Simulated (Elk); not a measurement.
Runs of Elk 11.2.3 (patched build) on PbS (Galena). It takes space group Fm-3m (No. 225, cubic). Conventional cell: a = 5.931 Å, b = 5.931 Å, c = 5.931 Å, α = 90.00°, β = 90.00°, γ = 90.00°. Around Pb (site symmetry m-3m) lie 6 S at 2.97 Å. S (site symmetry m-3m) has 6 Pb at 2.97 Å as nearest neighbours. 

| task | level | potentials or basis | band path | tasks | muffin-tin radii | gmaxvr | lmaxapw | rgkmax | gap on the mesh (eV) | V0 of scaled cells (Å³/atom) | B0 (GPa) |
| --- | --- | --- | --- | --- | --- | --- | --- | --- | --- | --- | --- |
| band structure | TB-mBJ | APW+lo | G-X-W-K-G-L-U-W-L-K | [0, 21] | Pb 2.8, S 2.2 bohr | 14 | 9 | 8 | 1.00 | - | - |
| single point | PBE | APW+lo converged | - | [0, 33, 43, 53] | S 2.2, Pb 2.8 bohr | 20 | 10 | 10 | 0.36 | - | - |
| band structure | LDA | APW+lo | G-X-W-K-G-L-U-W-L-K | [0, 21, 33, 43, 53] | Pb 2.8, S 2.2 bohr | 14 | 9 | 8 | (c) | - | - |
| equation of state | PBE | APW+lo converged | - | - | S 2.2, Pb 2.8 bohr | 20 | 10 | 10 | - | (a) | 53 |
| equation of state | LDA | APW+lo converged | - | - | Pb 2.8, S 2.2 bohr | 20 | 10 | 10 | - | 24.97 | 64 |
| single point | PBE | APW+lo | - | [0] | S 2.2, Pb 2.8 bohr | 14 | 9 | 8 | 0.36 | - | - |
| equation of state | PBEsol | APW+lo converged | - | - | Pb 2.8, S 2.2 bohr | 20 | 10 | 10 | - | 25.72 | 59 |
| single point | PBEsol | APW+lo converged | - | [0, 33, 43, 53] | Pb 2.8, S 2.2 bohr | 20 | 10 | 10 | (b) | - | - |

Alike in all rows: no spin polarisation; cell as given; k mesh 8 × 8 × 8; smearing fermi-dirac 0.05 eV.

**Question.** Fill in the values left out.

**Answer.** (a) 27.14; (b) 0.25; (c) 0.23.

Caveats: spin-orbit coupling is left out, which as a rule narrows the gap of such compounds by several tenths of an eV (some runs); this is a model potential without an energy functional, so only levels have meaning (some runs).

A k mesh can miss the band edges, and the runs leave out spin-orbit coupling on Pb.

Not every run made on this cell is shown here.

Wall time of the runs with 2 atoms in the input: LDA band structure, 12 s; PBE single point (3 runs), 8.3 s to 3.2 min each; PBEsol single point (2 runs), 20 s to 2 min each; TB-mBJ band structure, 2.3 min; LDA equation of state, 2.4 min. They ran on 4 threads of various Arm Neoverse and Intel Xeon processors. Launch command: `OMP_NUM_THREADS=4 elk`. This isn't a like-for-like benchmark. The hosts were shared with other jobs.
